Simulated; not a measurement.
# CrBrO (Pmmn): relaxation of cell and atoms with r2SCAN

Aim: the relaxation of cell and atoms of CrBrO with r2SCAN.

Everything below comes from runs of the program. Logs are shortened: lines on timing, memory, paths and dates and some standing lists are left out, and cuts for length are marked.

## 1. The structure

The structure is orthorhombic, space group Pmmn (No. 59). Conventional cell: a = 3.232 Å, b = 3.863 Å, c = 8.360 Å, α = 90.00°, β = 90.00°, γ = 90.00°. Br (site symmetry mm2) is surrounded by 2 Cr at 2.44 Å. Cr (site symmetry mm2) has 4 O at 1.98 to 2.01 Å as nearest neighbours. O (site symmetry mm2) is surrounded by 4 Cr at 1.98 to 2.01 Å.

## 2. Relaxation of cell and atoms, r2SCAN, collinear spin, ferromagnetic start

Contents of input.yaml:

```yaml
crystal:
  lattice:
    - [3.232, 0.0, 0.0]
    - [0.0, 3.863, 0.0]
    - [0.0, 0.0, 8.36]
  atoms:
    - { symbol: Br, position: [0.5, 0.0, 0.68] }
    - { symbol: Br, position: [0.0, 0.5, 0.32] }
    - { symbol: Cr, position: [0.0, 0.0, 0.898], spin: 3.0 }
    - { symbol: Cr, position: [0.5, 0.5, 0.102], spin: 3.0 }
    - { symbol: O, position: [0.5, 0.0, 0.035] }
    - { symbol: O, position: [0.0, 0.5, 0.965] }
hamiltonian:
  xc: r2scan
  pseudopotentials: { kind: paw }
magnetization:
  spin_polarized: true
kpoints:
  mp_grid: { grid: [8, 7, 4] }
scf:
  occupations: { method: fermi_dirac, width: 0.05 }
output:
  forces: true
  stress: true
  eigenvalues: true
relax:
  f_tol: 0.01
  max_steps: 40
  cell: { stress_tol: 0.05 }
```

Potentials or basis: built-in PAW.

Command:

```console
$ dft run input.yaml --threads 2 --pin off --max-ram 5632MiB --backend cpu --events-out ev --progress --plain --runs-dir out
```

Log:

```text
Warning: RAYON_NUM_THREADS=2 ignored (pool sized by the plan → 2); use --threads N
Engine: dft, aarch64-unknown-linux-gnu
Pseudopotentials: kind: paw
Pseudopotential: Br, paw, valence charge 7, recommended cutoff 500 eV (meta_gga), Br.paw
Pseudopotential: Cr, paw, valence charge 14, recommended cutoff 500 eV (meta_gga), Cr.paw
Pseudopotential: O, paw, valence charge 6, recommended cutoff 500 eV (meta_gga), O.paw
Functional definition: r2SCAN
  parameter k0 = 0.174
  parameter k1 = 0.065
  parameter a1 = 4.9479
  exchange = r2scan_x(k0 = k0, k1 = k1, a1 = a1)
  correlation = r2scan_c
Crystal: 6 atoms, lattice volume = 104.376 Å³
Basis set: ecut = 500 eV, 2627 PW (Γ), exchange–correlation on 96×120×256 points (64 copies of the dense FFT grid, shifted against one another)
Bands: 36, of which v1, the nominal top of the filled ones, is band 27 counted from 1 (26 counted from 0)
Symmetry: 8 space group operations
Space group: Pmmn (ITA 59), of the structure as read, at distance tolerance 4.7e-5 Å
Magnetic group: BNS 59.405 (UNI 503), of the structure as read, at distance tolerance 4.7e-5 Å
k-points: 60 of 224
Non-local potential: Br, projectors of the file, l = 0: 2, l = 1: 2, l = 2: 2
Non-local potential: Cr, projectors of the file, l = 0: 3, l = 1: 2, l = 2: 3, l = 3: 1
Non-local potential: O, projectors of the file, l = 0: 2, l = 1: 2, l = 2: 1
PAW form: soft (Blöchl's): semilocal exchange-correlation on the pseudo side does not see the compensation charge
PAW frozen core: Br, regenerated for the run's functional (the file was generated under x = pbe(κ = 0.804, μ = 0.2195149727645171), c = pbe(β = 0.06672455060314922))
PAW frozen core: Cr, regenerated for the run's functional (the file was generated under x = pbe(κ = 0.804, μ = 0.2195149727645171), c = pbe(β = 0.06672455060314922))
PAW frozen core: O, regenerated for the run's functional (the file was generated under x = pbe(κ = 0.804, μ = 0.2195149727645171), c = pbe(β = 0.06672455060314922))
PAW one-centre angular grid: Br, 302 points (default); XC on 160 Gauss nodes
PAW one-centre angular grid: Cr, 590 points (default); XC on 160 Gauss nodes
PAW one-centre angular grid: O, 302 points (default); XC on 160 Gauss nodes
Initial density: superposition of atomic densities (chi_scale 0.1, normalization cell, long waves kept (reshape's long-wave potential 0.02 eV rms))
Starting moments: Σ|m| = 6 μB on 2 of 6 sites
Initial wavefunctions: pseudopotential atomic-orbital guess
Functional: x = r2scan, c = r2scan; τ floored in thin density (d = 2e-4 eV/Å³)
iter 1 solved again at ethr=2.42e-3 eV; its pass at ethr=3.10e-3 eV (dr2=1.31e0 eV) is discarded
SCF iter   1: F=—  HF=-13492.737976 eV  |F-HF|=—  |Δ(HF+E_count)|=         —  Δρ=3.66e-2 (↑3.66e-2 ↓3.49e-2)  dr2=1.37e0  dr2_τ=8.03e-2  dr2_m=8.16e-1  M=6.000 μB ∫|m|=6.284 μB  β_m=1.00  ethr=2.42e-3  ⟨swp⟩=2.0  Hψ=25634  notcnv=0
Mixer restart at iter 1: flushing history
preconditioner: auto → Kerker (q_TF=auto, 2.444 Å⁻¹)  [metal: Δε(μ)=0.050 eV  Ē_g=10.440 eV  σ=0.050 eV  W_gap=0.25  n_scr=22 (ndim 8)  ℏωp=22.4 eV  f_vac=0.064  D(μ)=0.37/eV (n_scr^D=2)]
spin=Collinear: Kerker preconditioning applied to the charge; magnetization (m = ρ↑ − ρ↓) channel mixes plain (no charge-response kernel on spin).
SCF iter   2: F=—  HF=-13493.163375 eV  |F-HF|=—  |Δ(HF+E_count)|=   4.25e-1  Δρ=1.78e-2 (↑1.78e-2 ↓1.41e-2)  dr2=8.34e-1  dr2_τ=1.17e-2  dr2_m=1.39e-2  M=6.000 μB ∫|m|=6.236 μB  β_m=1.00  ethr=2.42e-3  ⟨swp⟩=2.0  Hψ=8640  notcnv=0  κ⁻¹=1.0e0(r=1)
preconditioner: auto → Resta (q_TF=auto, 2.444 Å⁻¹)  ε∞=5.5  [insulator: Δε(μ)=0.502 eV  Ē_g=10.516 eV  σ=0.050 eV  W_gap=0.98  n_scr=22 (ndim 8)  ℏωp=22.4 eV  f_vac=0.063  D(μ)=0.01/eV (n_scr^D=0)  ε∞_Penn≈5.5]
spin=Collinear: Resta preconditioning applied to the charge; magnetization (m = ρ↑ − ρ↓) channel mixes plain (no charge-response kernel on spin).
[... 107 lines left out ...]
SCF iter   9: F=—  HF=-13493.799319 eV  |F-HF|=—  |Δ(HF+E_count)|=   5.63e-9  Δρ=3.44e-7 (↑3.44e-7 ↓2.88e-7)  dr2=3.23e-10  dr2_τ=1.07e-11  dr2_m=8.79e-12  M=6.000 μB ∫|m|=6.235 μB  β_m=1.00  ethr=4.56e-12  ⟨swp⟩=2.2  Hψ=7354  notcnv=0  κ⁻¹=5.4e-6(r=8)
SCF iter  10: F=—  HF=-13493.799319 eV  |F-HF|=—  |Δ(HF+E_count)|=  1.16e-10  Δρ=1.74e-7 (↑1.74e-7 ↓1.69e-7)  dr2=1.07e-10  dr2_τ=3.51e-12  dr2_m=4.02e-13  M=6.000 μB ∫|m|=6.235 μB  β_m=1.00  ethr=1.00e-12  ⟨swp⟩=2.0  Hψ=6288  notcnv=0  κ⁻¹=1.0e-5(r=8)
SCF iter  11: F=—  HF=-13493.799319 eV  |F-HF|=—  |Δ(HF+E_count)|=  1.04e-10  Δρ=8.79e-8 (↑8.79e-8 ↓5.32e-8)  dr2=1.48e-11  dr2_τ=6.34e-13  dr2_m=1.47e-12  M=6.000 μB ∫|m|=6.235 μB  β_m=1.00  ethr=1.00e-12  ⟨swp⟩=2.2  Hψ=5700  notcnv=0  κ⁻¹=7.5e-6(r=8)
SCF iter  12: F=—  HF=-13493.799319 eV  |F-HF|=—  |Δ(HF+E_count)|=  5.46e-11  Δρ=5.56e-8 (↑5.56e-8 ↓3.73e-8)  dr2=7.13e-12  dr2_τ=1.54e-13  dr2_m=1.52e-13  M=6.000 μB ∫|m|=6.235 μB  β_m=1.00  ethr=1.00e-12  ⟨swp⟩=1.0  Hψ=4320  notcnv=0  κ⁻¹=1.2e-5(r=8)
SCF iter  13: F=-13493.799319 eV  HF=-13493.799319 eV  |F-HF|=2.91e-11  |Δ(HF+E_count)|=  3.09e-11  Δρ=9.13e-8 (↑9.13e-8 ↓7.22e-8)  dr2=3.34e-11  dr2_τ=3.53e-13  dr2_m=1.38e-13  M=6.000 μB ∫|m|=6.235 μB  ethr=1.00e-12  ⟨swp⟩=3.0  Hψ=12287  notcnv=0
SCF 7 converged in 13 iterations: F = -13493.799319 eV  dr2 = 3.34e-11
relax step   7: F+E_penalty+E_count = -13493.79931878 eV  Δ(F+E_penalty+E_count) = -1.733e-3 eV  max|allowed force component| = 1.423e-3 eV/Å  Δτ_max = 0.0000 Å  P = -0.003 GPa  Ω = 108.357 Å³  stress off target by 1.00e-2 GPa  SCF on the basis re-selected at this cell (its energy is not comparable with the rows above)  (13 SCF iters)
basis re-selected at this cell: Δ(F+E_penalty+E_count) = -1.733e-3 eV, ΔP = -0.003 GPa vs the last step (what re-selecting the basis moved, of the pressure what is left beyond the Pulay correction that the steps carried, after the strain that the cell walked since its last selection, with what the two solves' SCF thresholds leave and, on support functions, any second-order correction that the steps lacked; it is no measure of the basis error at this ecutwfc). The dense FFT grid was sized anew with the basis: this SCF ran on 25×30×64 points, the steps before it on 24×30×64, so part of this shift can come from that change (see relax.cell in the input reference). This SCF's stress stands 1.00e-2 GPa from its target on what of the cell is left free (relax.cell.stress_tol is 5.00e-2 GPa) and its largest allowed force component is 1.42e-3 eV/Å (relax.f_tol is 1.00e-2 eV/Å): within both
SCF converged after 13 iterations
Stability not checked: this state was not tested for a lower state beside it, because the mixer in use, unlike msr1, does not test its closes by its own steps (another_mixer; see scf.mixing.algorithm and scf.lower_state_search)
Magnetization: 6.0000 μB (30.0000 up, 24.0000 down)
Absolute magnetization: 6.2336 μB (∫|ρ↑−ρ↓|, with the PAW one-centre terms)
Spin contamination: 0.0496 ħ² per cell (⟨S²⟩ above its minimum at these occupations)
Per-site moments (μB) at R_I (Å): [(-0.010772990143739967, 1.020005127197069), (-0.0107729901437398, 1.020005127197069), (2.4530342013486615, 0.8158627891058639), (2.4530342013486592, 0.8158627891058637), (0.021659091570218066, 0.8158627891058637), (0.02165909157021782, 0.8158627891058639)]
Free energy (F): -13493.799319 eV
Harris-Foulkes:  -13493.799319 eV  (|F-HF|=2.91e-11)
Internal energy: -13493.799319 eV  (E = F + TS)
E sigma→0 (E₀):  -13493.799319 eV
Entropy (-TS):   -0.000000 eV (-0.000 meV/atom)
Fermi energy:    6.944922 eV
--- Per-component energies (eV) ---
  E_band       = -733.250555
  E_kinetic    = 1300.672666
  E_local      = -9058.171104  (includes V_loc(G=0)·N_el)
  E_nonlocal   = 399.018553
  E_hartree    = 4001.089443
  E_xc         = -920.982296
  E_vxc        = -835.476156  (∫ρ·V_xc dr)
  E_paw        = -7269.013617  (= ΣΔE_a)
  E_vpaw       = -590.895417  (= ΣTr[D̂ρ^β])
  E_aug_tail   = 0.002457  (compensation charges beyond the density's cutoff)
  E_vtau       = 49.419039  (kinetic-family band-sum trace: ∫τ·v_τ [+ j·A + Jᵃ·Aᵃ] dr)
  E_ewald      = -1945.490496
  E_core_change = -0.924924  (= ΣΔE_core)
  E_smearing   = -0.000000  (= −TS)
  E_closure    = 0.000000  (closes the sum)
  Σ components = -13493.799319   (vs F -13493.799319, Δ=0.00e0)
--- Forces (eV/Å), atoms counted from 1 ---
  atom   1  Br    -0.00000000    -0.00000000     0.00105983
  atom   2  Br     0.00000000     0.00000000    -0.00105983
  atom   3  Cr    -0.00000000     0.00000000    -0.00142287
  atom   4  Cr     0.00000000    -0.00000000     0.00142287
  atom   5  O      0.00000000    -0.00000000    -0.00034589
  atom   6  O     -0.00000000     0.00000000     0.00034589
  max |Σ_I F_I| component: 0.00e0 eV/Å
--- Stress (GPa, compression-positive) ---
       -0.001509       0.000000      -0.000000
        0.000000       0.002912      -0.000000
       -0.000000      -0.000000      -0.010012
  P = ⅓ Tr σ = -0.0029 GPa (-0.029 kbar)
--- Band table (eV; the first three rows and the last of 120) ---
  k-point 0 ↑: bands = ["-69.7306", "-69.7156", "-39.9515", "-39.9313", "-39.9254", "-39.9027", "-39.8841", "-39.8674", "-14.3453", "-13.1704", "-9.2867", "-9.2101", "-0.3390", "0.0356", "0.6400", "0.8779", "2.2607", "2.4969", "3.0691", "3.7410", "3.7498", "3.8003", "3.9250", "4.4013", "4.6741", "4.7352", "4.9857", "5.2568", "5.9257", "6.1840", "7.9756", "8.3657", "8.6437", "8.6551", "11.4783", "13.1811"]
  k-point 1 ↑: bands = ["-69.7306", "-69.7156", "-39.9515", "-39.9313", "-39.9254", "-39.9027", "-39.8841", "-39.8674", "-14.3452", "-13.1704", "-9.3277", "-9.1675", "-0.3390", "-0.0360", "0.6401", "0.9341", "2.2580", "2.6725", "3.0665", "3.6161", "3.6660", "3.8388", "3.9250", "4.4367", "4.6758", "4.7352", "4.9467", "5.2399", "5.8475", "6.2526", "7.9180", "8.4112", "8.6008", "8.7080", "11.8295", "13.1424"]
  k-point 2 ↑: bands = ["-69.7306", "-69.7156", "-39.9515", "-39.9313", "-39.9254", "-39.9027", "-39.8841", "-39.8674", "-14.3451", "-13.1704", "-9.3535", "-9.1402", "-0.3390", "-0.0979", "0.6402", "0.9790", "2.2554", "3.0025", "3.0639", "3.2782", "3.6368", "3.8825", "3.9250", "4.4783", "4.6771", "4.7352", "4.9016", "5.2250", "5.7886", "6.3015", "7.8742", "8.4440", "8.5835", "8.7352", "12.5671", "12.7010"]
  k-point 59 ↓: bands = ["-66.0112", "-66.0112", "-36.2789", "-36.2789", "-36.1427", "-36.1427", "-36.0971", "-36.0971", "-13.2637", "-13.2637", "-8.5134", "-8.5134", "-0.4678", "-0.4678", "1.6078", "1.6078", "1.7456", "1.7456", "2.2880", "2.2880", "3.2052", "3.2052", "3.9860", "3.9860", "9.0262", "9.0262", "9.3631", "9.3631", "9.8400", "9.8400", "9.9416", "9.9416", "10.7572", "10.7572", "13.7180", "13.7180"]
--- Relaxed structure (6 steps of the walk, 6 accepted, 1 SCFs on fresh bases) ---
  F+E_penalty+E_count = -13493.79931878 eV   max|allowed force component| = 1.423e-3 eV/Å   (the final SCF, on the basis selected at the relaxed cell)
  cell:  # Å, volume = 108.3567 Å³
    - [3.293551379762603, -4.230526016326289e-33, 1.3220393801019654e-34]
    - [-5.056473391419695e-33, 3.8618068769001264, 4.01839683642185e-18]
    - [3.4196315648677072e-34, 8.696297580245058e-18, 8.519240633101813]
  atoms:
    - { symbol: Br, position: [0.5, 7.974455445608992e-19, 0.6866380303309455] }
    - { symbol: Br, position: [5.345529420184391e-50, 0.5, 0.3133619696690544] }
    - { symbol: Cr, position: [-3.207317652110635e-50, 6.1993183919395645e-19, 0.9031603854078265] }
    - { symbol: Cr, position: [0.5, 0.5, 0.09683961459217343] }
    - { symbol: O, position: [0.5, 1.3883965124940401e-18, 0.046557175564118695] }
    - { symbol: O, position: [4.276423536147513e-50, 0.5, 0.9534428244358814] }
```

It took 4.7 min on 2 threads of Arm Neoverse V2, shared host; peak memory 0.89 GiB.

What came out:

```
Free energy                            : -13493.7993 eV
Relaxed volume                         : 18.06 Å³/atom
Relaxed cell                           : a = 3.294 Å, b = 3.862 Å, c = 8.519 Å, α = 90.00°, β = 90.00°, γ = 90.00°
Space group after relaxing (to 0.05 Å) : Pmmn (No. 59)
Energy gained by relaxing              : 31.5 meV/atom
Ionic steps                            : 7
Pressure after relaxing                : 0.0 GPa
Band gap on the k mesh                 : 1.35 eV, indirect (least direct gap 1.57 eV)
Net moment                             : 6.00 μB per cell
Absolute moment                        : 6.23 μB per cell
Site moments                           : Br -0.01; Cr +2.45; O +0.02 μB
```

The path:
| step | energy change (eV) | largest force (eV/Å) | volume (Å³) |
| --- | --- | --- | --- |
| 1 | 0.0000 | 1.3299 | 104.38 |
| 2 | -0.1460 | 0.5442 | 108.52 |
| 3 | -0.1832 | 0.1092 | 108.68 |
| 4 | -0.1868 | 0.0327 | 108.74 |
| 5 | -0.1874 | 0.0091 | 108.35 |
| 6 | -0.1875 | 0.0013 | 108.36 |
| 7 | -0.1892 | 0.0014 | 108.36 |

Final structure:
```
Br Cr O
1.0
     3.29355    0.00000    0.00000
     0.00000    3.86181    0.00000
     0.00000    0.00000    8.51924
Br Cr O
2 2 2
Direct
  0.50000 0.00000 0.68664
  0.00000 0.50000 0.31336
  0.00000 0.00000 0.90316
  0.50000 0.50000 0.09684
  0.50000 0.00000 0.04656
  0.00000 0.50000 0.95344
```

Caveat: the magnetic or orbital state may not be the lowest; odd divisions of the mesh miss points on the zone boundary, where band edges often lie, so the gap on the mesh can be too wide; the plane-wave basis is chosen anew once the cell has moved, so the energies of steps on either side of that aren't comparable; only a ferromagnetic start was run, and an antiferromagnetic order may lie lower in energy; the PAW data sets come from PBE, with cores solved anew for the run's functional, which leaves a small shift of forces and pressure.
